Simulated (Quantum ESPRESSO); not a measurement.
The system is TiPbO3.

```
CELL_PARAMETERS angstrom
3.87955 0.00000 0.00000
0.00000 3.87955 0.00000
0.00000 0.00000 4.28589
ATOMIC_POSITIONS crystal
Pb 0.00000 0.00000 0.12359
Ti 0.50000 0.50000 0.58251
O 0.50000 0.50000 0.99578
O 0.50000 0.00000 0.49416
O 0.00000 0.50000 0.49416
```

The cell is a database's computed one.

```yaml
Program: Quantum ESPRESSO 7.5
Task: phonons
Functional: PBEsol
Potentials_or_basis: PseudoDojo 0.4.1 SR PBEsol standard
Cutoff: 1143 eV
Density_cutoff: 4572 eV
k_mesh: 4 × 4 × 4, shifted
Occupations: fermi-dirac, width 0.05 eV
Spin: no spin polarisation
Mixing_beta: 0.5
Most_SCF_iterations: 120
SCF_threshold: 1e-09 Ry
```

The atoms were relaxed first, and the response was taken there.

```
Pb Ti O
1.0
     3.87955    0.00000    0.00000
     0.00000    3.87955    0.00000
     0.00000    0.00000    4.28589
Pb Ti O
1 1 3
Cartesian
  0.0000 0.0000 0.5392
  1.9398 1.9398 2.4986
  1.9398 1.9398 4.2554
  1.9398 0.0000 2.1183
  0.0000 1.9398 2.1183
```

The first run showed a gap, so the response started from a second, tighter run with fixed occupations.

Task: Which optical modes does the crystal have at the zone centre, and which show in infrared and Raman spectra?

Result: The optical modes are 4E + 3A1 + B1. Infrared active: 4E + 3A1. Raman active: 4E + 3A1 + B1.

Optical modes at Γ, degenerate ones joined, polar ones without the macroscopic field:
| cm⁻¹ | components | symmetry | active in | IR intensity, summed ((D/Å)²/amu) |
| --- | --- | --- | --- | --- |
| 94 | 2 | E | IR and Raman | 18.67 |
| 155 | 1 | A1 | IR and Raman | 6.31 |
| 208 | 2 | E | IR and Raman | 94.23 |
| 271 | 2 | E | IR and Raman | 1.04 |
| 274 | 1 | B1 | Raman | 0.00 |
| 368 | 1 | A1 | IR and Raman | 16.81 |
| 483 | 2 | E | IR and Raman | 25.33 |
| 680 | 1 | A1 | IR and Raman | 28.15 |

Cost: the PBEsol phonon run behind this needed 22 min on one thread of Arm Neoverse V1. The host was shared with other jobs, which can slow a run.
